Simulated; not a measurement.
Density of states of WS2 (P-6m2, a = 3.181 Å, b = 3.181 Å, c = 16.951 Å, α = 90.00°, β = 90.00°, γ = 120.00°), in states per eV and primitive cell, averaged over bins of 0.5 eV. Computed with an electronic-structure code, DFT r2SCAN, scalar-relativistic, plane waves, PAW.

Cutoff 500 eV; k points 12×12×2 on the computed 3-atom cell (Γ-centred); Gaussian smearing, width 0.02 eV; no spin polarisation.

The cell is relaxed at this level. The states (both spins) are summed by tetrahedra on a 18×18×3 mesh at the self-consistent density. Energies are bin centres; the table starts no lower than −8 eV and ends at 6 eV, or lower where the solved bands end.

The gap is 1.90 eV at this level, with the zero inside it.

```tsv
E − E_F (eV)	total	S 3p	W 5d	S 3s	W 6s
-7.50	1.08	0.66	0.24	0.06	0.10
-7.00	2.24	1.31	0.65	0.08	0.15
-6.50	2.03	1.25	0.66	0.05	0.04
-6.00	0.96	0.66	0.24	0.04	0.01
-5.50	3.94	2.35	1.00	0.33	0.16
-5.00	0.94	0.58	0.29	0.03	0.01
-4.50	3.72	2.43	1.15	0.06	0.01
-4.00	1.52	0.90	0.57	0.01	0.01
-3.50	2.31	1.45	0.77	0.03	0.01
-3.00	3.26	2.52	0.57	0.11	0.01
-2.50	2.00	1.78	0.15	0.02	0.00
-2.00	1.89	0.52	1.24	0.03	0.03
-1.50	1.56	0.42	1.06	0.02	0.01
-1.00	0.55	0.15	0.38	0.01	0.00
-0.50	0.00	0.00	0.00	0.00	0.00
0.00	0.00	0.00	0.00	0.00	0.00
0.50	0.00	0.00	0.00	0.00	0.00
1.00	0.14	0.01	0.12	0.00	0.01
1.50	2.66	0.90	1.58	0.02	0.04
2.00	4.20	1.34	2.61	0.06	0.04
2.50	2.77	0.70	1.77	0.09	0.05
3.00	2.21	0.77	1.17	0.08	0.01
3.50	1.24	0.50	0.58	0.05	0.00
4.00	1.90	0.82	0.89	0.08	0.00
4.50	0.80	0.25	0.37	0.07	0.03
```

The columns after the total are the main Löwdin projections on the occupied valence shells of the potentials; 1 other is left out. The rest of the total lies in those, in shells that are empty in the free atom, which aren't projected, and between the atoms.

Spin-orbit coupling is left out, which matters for the bands of heavy elements. The cell holds layers, and where no dispersion correction was added their binding is poorly described.

This form isn't the usual stable structure of the compound.

Cost: 1 run of about 1.9 core-minutes, on Intel Xeon Platinum 8259CL (Skylake/Cascade Lake) (shared hosts).